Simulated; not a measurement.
A series in volume scale on AgO

All results are calculated. Free energy against uniform scaling of the volume at fixed shape and fractions; periodic cell, basis, potentials, k mesh and filling as listed.

The cell before it is scaled or strained (space group F-43m, No. 216):
```
CELL_PARAMETERS angstrom
0.00000 2.41600 2.41600
2.41600 0.00000 2.41600
2.41600 2.41600 0.00000
ATOMIC_POSITIONS crystal
Ag 0.00000 0.00000 0.00000
O 0.25000 0.25000 0.25000
```

Settings of every row: functional PBE; dispersion none; potentials PAW; wave cutoff 500 eV; density cutoff 2000 eV; k mesh 8x8x8; k shift 0x0x0; occupations cold; smearing width 0.1 eV; spin none.

Limits: coarse k mesh, up to 40 meV an atom off; minimum outside the range; odd electron count without spin.

| row | volume scale | V (Å³/atom) | energy above lowest point (meV/atom) |
| --- | --- | --- | --- |
| 1 | 0.9406 | 13.265 | 174.4 |
| 2 | 0.9703 | 13.683 | 110.2 |
| 3 | 1 | 14.102 | ? |
| 4 | 1.0297 | 14.521 | 25.1 |
| 5 | 1.0594 | 14.94 | 0 |

Question: what energy above lowest point should row 3 give?

Worked fit of energy above lowest point. Take u = (V_r/V)^(2/3) − 1 with V_r = 14.102 Å³ an atom, which is twice the finite (Eulerian) strain; such expansions in the strain, on which the Birch-Murnaghan equation of state is built, carry the rest volume and the bulk modulus. The shown rows have u = 0.04164, 0.02031, -0.01933, -0.03775. Least squares give energy above lowest point = 61.14 + 2140.9 × u + 13865 × u² meV/atom; a straight line predicts inner rows, each left out in turn, worse (root mean square 13 against 0.38 meV/atom). The rows lie off it by 0.1, -0.1, 0.2, -0.1. The withheld row has u = 0, so the fit gives 61.14 + 2140.9 × (0) + 13865 × (0)² = 61.1 meV/atom.

The calculation gave 61.2 meV/atom. The fit lies 0.1 meV/atom (0.057 % of the column's range) below it, one unit of the last digit.

Time and hardware: 5 timed runs behind this (inputs of 2 atoms) took 2.2 to 2.8 s of wall time each (median 2.3 s), on one thread (processor not recorded). The program was a development build.
